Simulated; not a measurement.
# ZrO2: the cost of one run

Method: DFT PBE, scalar-relativistic, plane waves, PAW.

**1. The structure to begin with**

It takes space group I4_1/amd (No. 141, tetragonal). The conventional cell has a = 4.015 Å, b = 4.015 Å, c = 10.692 Å, α = 90.00°, β = 90.00°, γ = 90.00°. Around Zr (site symmetry -4m2) lie 6 O at 2.07 to 2.16 Å. Around O (site symmetry 2mm) lie 3 Zr at 2.07 to 2.16 Å.

Structure file:

```cif
data_structure
_symmetry_space_group_name_H-M 'P 1'
_symmetry_Int_Tables_number 1
_cell_length_a 4.0152
_cell_length_b 4.0152
_cell_length_c 6.0531
_cell_angle_alpha 109.370
_cell_angle_beta 109.370
_cell_angle_gamma 90.000
_cell_volume 86.19
loop_
_atom_site_label
_atom_site_type_symbol
_atom_site_fract_x
_atom_site_fract_y
_atom_site_fract_z
_atom_site_occupancy
Zr1 Zr 0.00000 0.00000 0.00000 1
Zr2 Zr 0.75000 0.25000 0.50000 1
O1 O 0.79839 0.79839 0.59678 1
O2 O 0.20161 0.20161 0.40322 1
O3 O 0.95161 0.45161 0.90322 1
O4 O 0.54839 0.04839 0.09678 1
```

The structure comes from the Materials Project (structure only).

**2. The base run**

Contents of input.yaml:

```yaml
crystal:
  lattice:
    - [0.0, -4.0152043728, 0.0]
    - [4.0152043728, 0.0, 0.0]
    - [-2.0076021864, 2.0076021864, 5.3458867283]
  atoms:
    - { symbol: Zr, position: [0.0, 0.0, 0.0] }
    - { symbol: Zr, position: [0.75, 0.25, 0.5] }
    - { symbol: O, position: [0.79839247, 0.79839247, 0.59678494] }
    - { symbol: O, position: [0.20160753, 0.20160753, 0.40321506] }
    - { symbol: O, position: [0.95160753, 0.45160753, 0.90321506] }
    - { symbol: O, position: [0.54839247, 0.04839247, 0.09678494] }
basis:
  ecutwfc: 500
  fft_grid_basis: typed
kpoints:
  mp_grid: { grid: [8, 8, 8] }
hamiltonian:
  xc: pbe
scf:
  occupations: { method: gaussian, width: 0.05 }
output:
  forces: true
  stress: true
  eigenvalues: true
  bader: true
  write_density: true
  volumetric_format: npy
  elf: true
```

Command:

```
$ dft run input.yaml --threads 2 --pin off --max-ram 4096MiB --backend cpu --events-out ev --progress --plain --runs-dir out
```

**Question.** How long does this run take on 2 threads of Arm Neoverse V1, shared host, and how much memory does it need?

About 32 s, with a peak of 0.45 GiB.
